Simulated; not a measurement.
# Ba2ZnN2, one cell by several methods

```
Ba Zn N
1.0
    -2.07600    2.07600    6.52750
     2.07600   -2.07600    6.52750
     2.07600    2.07600   -6.52750
Ba Zn N
2 1 2
Direct
  0.34430 0.34430 0.00000
  0.65570 0.65570 0.00000
  0.00000 0.00000 0.00000
  0.14110 0.14110 0.00000
  0.85890 0.85890 0.00000
```

Atoms are numbered in the order listed.

The cell is COD entry 1005020, as deposited and not checked against the literature; nothing was relaxed.

Spin–orbit coupling is left out, though it moves levels of the heavy atoms by tenths of an eV or more.

Levels of theory: DFT, PBE, PAW with the program's default frozen-core files, scalar-relativistic; DFT, PBE, all-electron LAPW, scalar-relativistic.

For PAW: a Γ-centred 5×5×7 k mesh, Fermi–Dirac smearing of 0.02 eV, cutoff 420 eV, no spin polarisation; this mesh doesn't keep the crystal's whole symmetry, which leaves small spurious terms. LAPW targets a basis error of 1 meV/atom. The runs share mesh, smearing and spin set-up. Plane-wave (PAW) pressures include the program's estimate of the Pulay term.

Stress and pressure are positive in compression.

Levels count from the top of the valence band.

PAW results:

```json
{"quantity": "pressure (GPa)", "PAW": "0.54"}
{"quantity": "stress xx (GPa)", "PAW": "0.99"}
{"quantity": "stress zz (GPa)", "PAW": "-0.36"}
{"quantity": "force on Ba1, z (eV/Å)", "PAW": "-0.046"}
{"quantity": "force on N4, z (eV/Å)", "PAW": "-0.054"}
{"quantity": "band gap (eV)", "PAW": "0.533"}
{"quantity": "highest filled level at Γ (eV)", "PAW": "0.000"}
{"quantity": "lowest empty level at Γ (eV)", "PAW": "0.877"}
{"quantity": "highest filled level at N (eV)", "PAW": "-1.064"}
{"quantity": "lowest empty level at N (eV)", "PAW": "1.597"}
{"quantity": "highest filled level at M (eV)", "PAW": "-0.211"}
{"quantity": "lowest empty level at M (eV)", "PAW": "1.097"}
```

Problem. What does full-potential LAPW give for the same quantities?

Solution. 
| quantity | LAPW |
| --- | --- |
| pressure (GPa) | 0.57 |
| stress xx (GPa) | 1.00 |
| stress zz (GPa) | -0.29 |
| force on Ba1, z (eV/Å) | -0.044 |
| force on N4, z (eV/Å) | -0.044 |
| band gap (eV) | 0.533 |
| highest filled level at Γ (eV) | 0.000 |
| lowest empty level at Γ (eV) | 0.879 |
| highest filled level at N (eV) | -1.064 |
| lowest empty level at N (eV) | 1.598 |
| highest filled level at M (eV) | -0.211 |
| lowest empty level at M (eV) | 1.097 |

Cost: of two timed runs behind this (inputs of 5 atoms), the shorter took 40 s of wall time and the longer 6.1 min, on 2 threads (processor not recorded). The program was a development build.
